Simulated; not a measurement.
Structure: SnF3 (started from an entry of an open crystallographic database), at its r2SCAN+rVV10 minimum. It is cubic, Fm-3m (No. 225); a = 8.673 Å in the conventional setting, 20.39 Å³ an atom. Sn has 6 F at 2.36 Å; Sn has 6 F at 1.98 Å; F has 2 Sn at 1.98–2.36 Å.

```
Sn F
1.0
     0.00000    4.33642    4.33642
     4.33642    0.00000    4.33642
     4.33642    4.33642    0.00000
Sn F
2 6
Direct
  0.00000 0.00000 0.00000
  0.50000 0.50000 0.50000
  0.72787 0.27213 0.27213
  0.27213 0.72787 0.27213
  0.27213 0.72787 0.72787
  0.72787 0.27213 0.72787
  0.27213 0.27213 0.72787
  0.72787 0.72787 0.27213
```

4 runs of a plane-wave code on this cell differ in the functional (and in the settings that go with it). Levels are in eV from each run's valence top; v1 is the last filled band, c1 the first empty one.

Run A, mean stress +3.4 GPa (compression positive):

| point | v2 | v1 | c1 | c2 |
| --- | --- | --- | --- | --- |
| Γ | -2.54 | -2.33 | 5.16 | 5.40 |
| X | -2.54 | 0.00 | 4.49 | 5.39 |
| U | -2.61 | -0.04 | 3.73 | 5.43 |
| L | -2.65 | -0.55 | 2.92 | 6.15 |

Run B, mean stress +0.8 GPa (compression positive):

| point | v2 | v1 | c1 | c2 |
| --- | --- | --- | --- | --- |
| Γ | -3.66 | -2.24 | 7.17 | 7.30 |
| X | -3.66 | 0.00 | 6.60 | 7.18 |
| U | -3.73 | -0.05 | 5.68 | 7.24 |
| L | -3.78 | -0.56 | 4.79 | 8.07 |

Run C, mean stress +0.6 GPa (compression positive):

| point | v2 | v1 | c1 | c2 |
| --- | --- | --- | --- | --- |
| Γ | -3.00 | -2.17 | 5.53 | 5.79 |
| X | -3.00 | 0.00 | 4.93 | 5.69 |
| U | -3.07 | -0.04 | 4.13 | 5.75 |
| L | -3.11 | -0.53 | 3.31 | 6.51 |

Run D, mean stress +0.9 GPa (compression positive):

| point | v2 | v1 | c1 | c2 |
| --- | --- | --- | --- | --- |
| Γ | -3.63 | -2.21 | 6.41 | 6.55 |
| X | -3.63 | 0.00 | 5.84 | 6.44 |
| U | -3.70 | -0.05 | 4.94 | 6.50 |
| L | -3.74 | -0.56 | 4.06 | 7.32 |

Problem. Match the runs to PBE, r2SCAN, HSE06, PBE0.

Solution. A is PBE, B is PBE0, C is r2SCAN, D is HSE06. In order of the gap: PBE 2.92, r2SCAN 3.31, HSE06 4.06, PBE0 4.79 eV.

The values are computed, spin-unpolarised, and not measurements.

Spin-orbit coupling is left out, which matters wherever the heavy atoms make up the band edges.

The program warns that its thresholds are loose for a hybrid's stress.

The meshes of the hybrids are coarse, so their gaps aren't converged to the digits shown.
